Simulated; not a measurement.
Input for the program (plane-wave DFT, PAW):

```yaml
crystal:
  lattice:
    - [2.2521342965, -2.2524289506, 0.3040194099]
    - [2.2521342965, 2.2524289506, 0.3040194099]
    - [-0.7273124633, 0.0, 5.3676809726]
  atoms:
    - { symbol: Ag, position: [0.0, 0.5, 0.0] }
    - { symbol: Ag, position: [0.5, 0.0, 0.5] }
    - { symbol: O, position: [0.9998621461, 0.0001378539, 0.25] }
    - { symbol: O, position: [0.0001378539, 0.9998621461, 0.75] }
basis:
  ecutwfc: 420
kpoints:
  mp_grid: { grid: [14, 14, 8] }
hamiltonian:
  xc: pbesol
scf:
  occupations: { method: gaussian, width: 0.1 }
output:
  forces: true
  stress: true
  eigenvalues: true
relax:
  adjacent_minimum: "off"
  f_tol: 0.01
  max_steps: 30
  cell: { stress_tol: 0.1, fix: [volume] }
```

Run as
```bash
dft run input.yaml --threads 1 --pin off --max-ram 2560MiB --backend cpu --events-out ev --progress --plain --runs-dir out
```

These are results of DFT PBEsol, scalar-relativistic, plane waves, PAW, not measurements.

Part of what the program printed, abridged (iterations and final results):

```
SCF iter   1: F=—  HF=-16161.562294 eV  |F-HF|=—  |Δ(HF+E_count)|=         —  Δρ=1.88e-2  dr2=1.51e-1  ethr=1.77e-3  ⟨swp⟩=5.1  Hψ=44631  notcnv=0
SCF iter   2: F=—  HF=-16161.549602 eV  |F-HF|=—  |Δ(HF+E_count)|=   1.27e-2  Δρ=1.50e-2  dr2=8.68e-2  ethr=3.01e-4  ⟨swp⟩=2.0  Hψ=25530  notcnv=0  defer=218
SCF iter   3: F=—  HF=-16161.521631 eV  |F-HF|=—  |Δ(HF+E_count)|=   2.80e-2  Δρ=2.35e-3  dr2=2.67e-3  ethr=1.74e-4  ⟨swp⟩=2.1  Hψ=22259  notcnv=0  defer=218
SCF iter   4: F=—  HF=-16161.521038 eV  |F-HF|=—  |Δ(HF+E_count)|=   5.93e-4  Δρ=8.89e-4  dr2=4.43e-4  ethr=5.33e-6  ⟨swp⟩=2.5  Hψ=21417  notcnv=0  defer=218
SCF iter   5: F=—  HF=-16161.520945 eV  |F-HF|=—  |Δ(HF+E_count)|=   9.35e-5  Δρ=9.39e-5  dr2=2.43e-6  ethr=8.86e-7  ⟨swp⟩=2.5  Hψ=18456  notcnv=0  defer=218
SCF iter   6: F=—  HF=-16161.520952 eV  |F-HF|=—  |Δ(HF+E_count)|=   7.40e-6  Δρ=1.08e-5  dr2=3.83e-8  ethr=2.00e-10  ⟨swp⟩=5.2  Hψ=58726  notcnv=0
SCF iter   7: F=-16161.520952 eV  HF=-16161.520952 eV  |F-HF|=2.38e-10  |Δ(HF+E_count)|=   1.13e-8  Δρ=1.23e-6  dr2=5.42e-10  ethr=7.66e-11  ⟨swp⟩=2.0  Hψ=40774  notcnv=0
SCF 1 converged in 7 iterations: F = -16161.520952 eV  dr2 = 5.42e-10
relax step   1: F+E_penalty+E_count = -16161.52095213 eV  Δ(F+E_penalty+E_count) = +0.000e0 eV  max|allowed force component| = 3.464e-4 eV/Å  Δτ_max = 0.0000 Å  P = +4.243 GPa  Ω = 55.454 Å³  fix = [volume]  reactions: volume +4.243 GPa (7 SCF iters, dr2 threshold 1.00e-7 eV, accepted)
Initial density: handed on by an earlier stage of this run
Initial wavefunctions: those handed on with the density
SCF iter   1: F=—  HF=-16161.522975 eV  |F-HF|=—  |Δ(HF+E_count)|=         —  Δρ=8.50e-4  dr2=1.16e-4  ethr=2.51e-7  ⟨swp⟩=2.0  Hψ=68332  notcnv=0
SCF iter   2: F=—  HF=-16161.522969 eV  |F-HF|=—  |Δ(HF+E_count)|=   6.27e-6  Δρ=1.96e-4  dr2=1.44e-5  ethr=2.32e-7  ⟨swp⟩=2.1  Hψ=19463  notcnv=0
SCF iter   3: F=—  HF=-16161.522967 eV  |F-HF|=—  |Δ(HF+E_count)|=   2.52e-6  Δρ=1.03e-4  dr2=4.32e-6  ethr=2.88e-8  ⟨swp⟩=2.1  Hψ=22740  notcnv=0
SCF iter   4: F=—  HF=-16161.522966 eV  |F-HF|=—  |Δ(HF+E_count)|=   1.10e-6  Δρ=4.06e-5  dr2=6.63e-7  ethr=8.65e-9  ⟨swp⟩=2.1  Hψ=19397  notcnv=0
SCF iter   5: F=-16161.522965 eV  HF=-16161.522965 eV  |F-HF|=1.04e-7  |Δ(HF+E_count)|=   1.25e-7  Δρ=1.73e-5  dr2=1.27e-7  ethr=8.00e-10  ⟨swp⟩=3.9  Hψ=37903  notcnv=0
SCF 2 converged in 5 iterations: F = -16161.522965 eV  dr2 = 1.27e-7
relax step   2: F+E_penalty+E_count = -16161.52296537 eV  Δ(F+E_penalty+E_count) = -2.013e-3 eV  max|allowed force component| = 2.140e-4 eV/Å  Δτ_max = 0.0000 Å  P = +3.965 GPa  Ω = 55.454 Å³  energy of the carried Pulay correction = -2.368e-5 eV  fix = [volume]  reactions: volume +3.965 GPa (5 SCF iters, dr2 threshold 4.00e-7 eV, accepted)
Basis set: ecut = 420 eV, 1083 PW (Γ), exchange–correlation on 48×48×80 points (8 copies of the dense FFT grid, shifted against one another)
SCF iter   1: F=—  HF=-16161.523573 eV  |F-HF|=—  |Δ(HF+E_count)|=         —  Δρ=8.15e-4  dr2=1.12e-4  ethr=2.39e-7  ⟨swp⟩=2.0  Hψ=67515  notcnv=0
SCF iter   2: F=—  HF=-16161.523565 eV  |F-HF|=—  |Δ(HF+E_count)|=   8.02e-6  Δρ=1.98e-4  dr2=1.52e-5  ethr=2.23e-7  ⟨swp⟩=2.1  Hψ=19639  notcnv=0
SCF iter   3: F=—  HF=-16161.523562 eV  |F-HF|=—  |Δ(HF+E_count)|=   2.63e-6  Δρ=1.08e-4  dr2=4.71e-6  ethr=3.05e-8  ⟨swp⟩=2.1  Hψ=22796  notcnv=0
SCF iter   4: F=—  HF=-16161.523561 eV  |F-HF|=—  |Δ(HF+E_count)|=   1.20e-6  Δρ=4.31e-5  dr2=7.46e-7  ethr=9.42e-9  ⟨swp⟩=2.1  Hψ=19480  notcnv=0
SCF iter   5: F=-16161.523561 eV  HF=-16161.523561 eV  |F-HF|=1.09e-7  |Δ(HF+E_count)|=   1.43e-7  Δρ=1.75e-5  dr2=1.32e-7  ethr=7.73e-10  ⟨swp⟩=4.0  Hψ=38754  notcnv=0
SCF 3 converged in 5 iterations: F = -16161.523561 eV  dr2 = 1.32e-7
relax step   3: F+E_penalty+E_count = -16161.52356091 eV  Δ(F+E_penalty+E_count) = -5.955e-4 eV  max|allowed force component| = 3.404e-5 eV/Å  Δτ_max = 0.0000 Å  P = +3.695 GPa  Ω = 55.454 Å³  energy of the carried Pulay correction = -4.552e-5 eV  fix = [volume]  reactions: volume +3.695 GPa (5 SCF iters, dr2 threshold 3.87e-7 eV, accepted)
Initial wavefunctions: pseudopotential atomic-orbital guess (no wavefunctions were taken with the density)
SCF iter   1: F=—  HF=-16161.523850 eV  |F-HF|=—  |Δ(HF+E_count)|=         —  Δρ=1.16e-4  dr2=7.11e-7  ethr=7.33e-8  ⟨swp⟩=3.0  Hψ=78042  notcnv=0
SCF iter   2: F=—  HF=-16161.523866 eV  |F-HF|=—  |Δ(HF+E_count)|=   1.64e-5  Δρ=1.78e-5  dr2=1.08e-7  ethr=1.42e-9  ⟨swp⟩=2.1  Hψ=19937  notcnv=0
SCF iter   3: F=—  HF=-16161.523866 eV  |F-HF|=—  |Δ(HF+E_count)|=   2.29e-8  Δρ=5.36e-6  dr2=1.20e-8  ethr=2.15e-10  ⟨swp⟩=2.4  Hψ=19275  notcnv=0
SCF iter   4: F=—  HF=-16161.523866 eV  |F-HF|=—  |Δ(HF+E_count)|=   2.69e-9  Δρ=2.65e-6  dr2=2.85e-9  ethr=2.40e-11  ⟨swp⟩=2.1  Hψ=20007  notcnv=0
SCF iter   5: F=—  HF=-16161.523866 eV  |F-HF|=—  |Δ(HF+E_count)|=  1.86e-10  Δρ=1.16e-6  dr2=6.14e-10  ethr=5.70e-12  ⟨swp⟩=2.1  Hψ=20141  notcnv=0
SCF iter   6: F=-16161.523866 eV  HF=-16161.523866 eV  |F-HF|=5.46e-12  |Δ(HF+E_count)|=  1.80e-10  Δρ=8.50e-8  dr2=2.24e-12  ethr=1.00e-12  ⟨swp⟩=4.0  Hψ=42325  notcnv=0
SCF 4 converged in 6 iterations: F = -16161.523866 eV  dr2 = 2.24e-12
SCF converged after 6 iterations
Free energy (F): -16161.523866 eV
Harris-Foulkes:  -16161.523866 eV  (|F-HF|=5.46e-12)
Internal energy: -16161.513711 eV  (E = F + TS)
E sigma→0 (E₀):  -16161.518789 eV
Entropy (-TS):   -0.010155 eV (-2.539 meV/atom)
Fermi energy:    11.780261 eV
--- Per-component energies (eV) ---
  E_band       = -639.530151
  E_kinetic    = 1396.580408
  E_local      = -5905.175566  (includes V_loc(G=0)·N_el)
  E_nonlocal   = 263.956687
  E_hartree    = 2572.789827
  E_xc         = -509.875279
  E_vxc        = -651.502393  (∫ρ·V_xc dr)
  E_paw        = -7970.936023  (= ΣΔE_a)
  E_vpaw       = -888.974169  (= ΣTr[D̂ρ^β])
  E_aug_tail   = 0.005301  (compensation charges beyond the density's cutoff)
  E_ewald      = -6009.575121
  E_core_change = 0.716054  (= ΣΔE_core)
  E_smearing   = -0.010155  (= −TS)
--- Forces (eV/Å), atoms counted from 1 ---
  atom   1  Ag     0.00000000     0.00000000     0.00000000
  atom   2  Ag     0.00000000     0.00000000     0.00000000
  atom   3  O      0.00000000     0.00003255     0.00000000
  atom   4  O      0.00000000    -0.00003255     0.00000000
--- Stress (GPa, compression-positive) ---
        3.662273       0.000000      -0.015280
        0.000000       3.659646       0.000000
       -0.015280       0.000000       3.773935
  P = ⅓ Tr σ = 3.6986 GPa (36.986 kbar)
--- Band table (eV; the first three rows and the last of 429) ---
  k-point 0: bands = ["-79.9817", "-79.9808", "-43.5519", "-43.5518", "-43.5331", "-43.5145", "-43.3537", "-43.3535", "-7.4279", "-6.3658", "3.6205", "5.1300", "5.1536", "6.7294", "6.9737", "7.4582", "8.1623", "8.1653", "8.1783", "8.2934", "8.2950", "8.3121", "9.0612", "9.5422", "12.5132", "12.5400", "12.5640", "16.6578", "18.6615", "24.4994"]
  k-point 1: bands = ["-79.9817", "-79.9808", "-43.5519", "-43.5518", "-43.5324", "-43.5152", "-43.3537", "-43.3535", "-7.3931", "-6.4136", "3.7413", "5.1465", "5.1685", "6.6990", "6.9853", "7.3566", "7.7919", "7.7953", "8.1679", "8.3062", "8.7102", "8.7179", "8.9636", "9.4759", "12.4678", "12.4911", "12.7512", "16.4154", "19.0482", "24.5111"]
  k-point 2: bands = ["-79.9816", "-79.9809", "-43.5519", "-43.5518", "-43.5304", "-43.5172", "-43.3537", "-43.3536", "-7.2920", "-6.5454", "4.0882", "5.1895", "5.2070", "6.4894", "7.0154", "7.1657", "7.4387", "7.4390", "8.1839", "8.2898", "8.8206", "9.1771", "9.1866", "9.3021", "12.2798", "12.3000", "13.3213", "15.9175", "19.9519", "24.5539"]
  k-point 428: bands = ["-79.9786", "-79.9786", "-43.5821", "-43.5821", "-43.5177", "-43.5177", "-43.3768", "-43.3768", "-6.5822", "-6.5822", "5.6457", "5.6457", "5.7205", "5.7205", "5.8685", "5.8685", "7.4814", "7.4814", "8.3303", "8.3303", "9.3686", "9.3686", "9.9207", "9.9207", "11.1306", "11.1306", "15.9164", "15.9164", "21.3928", "21.3928"]
--- Relaxed structure (3 steps of the walk, 3 accepted, 1 SCFs on fresh bases) ---
  F+E_penalty+E_count = -16161.52386638 eV   max|allowed force component| = 3.255e-5 eV/Å   (the final SCF, on the basis selected at the relaxed cell)
  cell:  # Å, volume = 55.4541 Å³
    - [2.23812385, -2.23854111, 0.30211204]
    - [2.23812385, 2.23854111, 0.30211204]
    - [-0.73639414, 0.0, 5.43479837]
  atoms:
    - { symbol: Ag, position: [0.0, 0.5, 0.0] }
    - { symbol: Ag, position: [0.49999999, 0.0, 0.49999999] }
    - { symbol: O, position: [0.99984926, 0.00015073, 0.24999999] }
    - { symbol: O, position: [0.00015073, 0.99984926, 0.74999999] }
```

The relaxation met its thresholds.

It took 2.7 min on 1 thread of Arm Neoverse V1, with other jobs on the host, peak memory 0.73 GiB.

Spin polarisation was left out, and a magnetic state may lie lower.